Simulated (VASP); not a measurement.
Crystal: YSb.

```
CELL_PARAMETERS angstrom
0.00000 3.09500 3.09500
3.09500 0.00000 3.09500
3.09500 3.09500 0.00000
ATOMIC_POSITIONS crystal
Sb 0.00000 0.00000 0.00000
Y 0.50000 0.50000 0.50000
```

```yaml
Program: VASP 6.6.1
Task: relaxation of cell and atoms
Functional: AM05
Potentials_or_basis: VASP PAW PBE potentials, release 64 (Sb, Y_sv)
Cutoff: 600 eV
k_mesh: 8 × 8 × 8
Occupations: fermi-dirac, width 0.05 eV
Spin: no spin polarisation
```

At the start: pressure -2.0 GPa; volume 29.65 Å³/atom.

Task: How do energy, volume and symmetry change on relaxing?

Result: Over 3 steps the energy falls by 6.0 meV/atom and the volume is 28.69 Å³/atom (-3.2 %); space group Fm-3m (No. 225, to 0.05 Å).

Step by step:
```csv
step,energy change (eV),largest force (eV/Å),pressure (GPa),volume (Å³)
1,0.0000,0.0000,-1.96,59.29
2,-0.0074,0.0000,1.33,56.23
3,-0.0121,0.0000,0.01,57.38
```

Final structure:
```yaml
crystal:
  lattice:
    - [0.00000, 3.06134, 3.06134]
    - [3.06134, 0.00000, 3.06134]
    - [3.06134, 3.06134, 0.00000]
  atoms:
    - { symbol: Sb, position: [0.00000, 0.00000, 0.00000] }
    - { symbol: Y, position: [0.50000, 0.50000, 0.50000] }
```

Caveat: the PAW data sets were made with another functional, which shifts forces and pressure a little.

Timing: the AM05 cell relaxation behind this (2 atoms in its input) took 93 s on one MPI rank of Intel Xeon Platinum 8259CL (Skylake/Cascade Lake). Command: `mpirun -np 1 vasp_std > vasp.out`. The host was shared with other jobs, which can slow a run.
